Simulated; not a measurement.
## ScAl₂: a faulty run and its cure

Someone meant to compute ScAl₂ with PBEsol, plane waves and PAW and wrote this input.

```yaml
crystal:
  lattice:
    - [0.0, 3.7776526849, 3.7776526849]
    - [3.7776526849, 0.0, 3.7776526849]
    - [3.7776526849, 3.7776526849, 0.0]
  atoms:
    - { symbol: Sc, position: [0.5, 0.5, 0.5] }
    - { symbol: Sc, position: [0.75, 0.75, 0.75] }
    - { symbol: Al, position: [0.125, 0.125, 0.125] }
    - { symbol: Al, position: [0.625, 0.125, 0.125] }
    - { symbol: Al, position: [0.125, 0.625, 0.125] }
    - { symbol: Al, position: [0.125, 0.125, 0.625] }
basis:
  ecutwfc: 130
kpoints:
  mp_grid: { grid: [8, 8, 8] }
hamiltonian:
  xc: pbesol
scf:
  occupations: { method: gaussian, width: 0.1 }
  max_iter: 92
output:
  forces: true
  stress: true
  eigenvalues: true
```

Command:

```bash
dft run input.yaml --threads 1 --pin off --max-ram 2560MiB --backend cpu --events-out ev --progress --plain --runs-dir out
```

The program printed (HF is the Harris–Foulkes energy, dr2 the density residual in eV):

```text
Warning: basis.ecutwfc = 130 eV is below the records' recommended 420 eV, and the density's cutoff is lower with it unless basis.ecutrho_ratio is high enough to keep the records' density cutoff: compare with a run at a higher cutoff
Pseudopotential: Sc, paw, valence charge 11, recommended cutoff 420 eV (normal)
Pseudopotential: Al, paw, valence charge 3, recommended cutoff 420 eV (normal)
Crystal: 6 atoms, lattice volume = 107.819 Å³
Basis set: ecut = 130 eV, 339 PW (Γ), exchange–correlation on 40×40×40 points (8 copies of the dense FFT grid, shifted against one another)
Bands: 23, of which v1, the nominal top of the filled ones, is band 17 counted from 1 (16 counted from 0)
Symmetry: 48 space group operations
Space group: Fd-3m (ITA 227), of the structure as read, at distance tolerance 4.8e-5 Å
k-points: 29 of 512
PAW frozen core: Sc, regenerated for the run's functional, and the local potential with it (the file was generated under x = pbe(κ = 0.804, μ = 0.2195), c = pbe(β = 0.0667))
PAW frozen core: Al, regenerated for the run's functional, and the local potential with it (the file was generated under x = pbe(κ = 0.804, μ = 0.2195), c = pbe(β = 0.0667))
Initial density: superposition of atomic densities, corrected by the library's trained network
SCF iter   1: HF=-6277.108303 eV  Δρ=1.47e-1  dr2=1.62e1
SCF iter   2: HF=-6269.599268 eV  Δρ=7.06e-2  dr2=3.39e0
SCF iter   3: HF=-6267.712665 eV  Δρ=8.64e-3  dr2=2.69e-1
SCF iter   4: HF=-6267.682706 eV  Δρ=3.05e-3  dr2=1.33e-2
   ...
SCF iter   7: HF=-6267.671379 eV  Δρ=3.33e-5  dr2=2.91e-6
SCF iter   8: HF=-6267.671378 eV  Δρ=9.78e-6  dr2=1.52e-7
SCF iter   9: F=-6267.671378 eV  HF=-6267.671378 eV  Δρ=2.07e-6  dr2=1.17e-8
SCF 1 converged in 9 iterations: F = -6267.671378 eV  dr2 = 1.17e-8
SCF converged after 9 iterations
Free energy (F): -6267.671378 eV
E sigma→0 (E₀):  -6267.658455 eV
Entropy (-TS):   -0.025847 eV (-4.308 meV/atom)
Fermi energy:    9.529646 eV
--- Forces (eV/Å), atoms counted from 1 ---
  atom   1  Sc     0.00000000    -0.00000000    -0.00000000
  atom   2  Sc     0.00000000    -0.00000000    -0.00000000
  atom   3  Al    -0.00000000     0.00000000     0.00000000
  atom   4  Al    -0.00000000    -0.00000000    -0.00000000
  atom   5  Al    -0.00000000    -0.00000000    -0.00000000
  atom   6  Al    -0.00000000     0.00000000    -0.00000000
--- Stress (GPa, compression-positive) ---
        0.080873       0.000000       0.000000
       -0.000000       0.080873      -0.000000
        0.000000      -0.000000       0.080873
  P = ⅓ Tr σ = 0.0809 GPa (0.809 kbar)
```

Problem. What is the cause?
A. An SCF threshold too tight for the iterations allowed
B. No empty bands beside a smearing
C. Spin-orbit coupling without non-collinear spin
D. A smearing wider than the gap allows
E. A cutoff far under the potentials' need

Solution. E. The plane waves can't represent the pseudo-wavefunctions. The cure is the recommended cutoff.

The change to the input (which also takes the iteration limit of the reference run):

```diff
 basis:
-  ecutwfc: 130
+  ecutwfc: 420
 scf:
-  max_iter: 92
```

With the mended input the run converges and gives a pressure of -1.03 GPa, no gap. The faulty run's energy lay 9.37 eV per atom higher.

Time of the mended run: 7.6 s on 1 thread of Intel(R) Xeon(R) Platinum 8259CL CPU @ 2.50GHz (Skylake/Cascade Lake) (shared host), peak memory 0.45 GiB.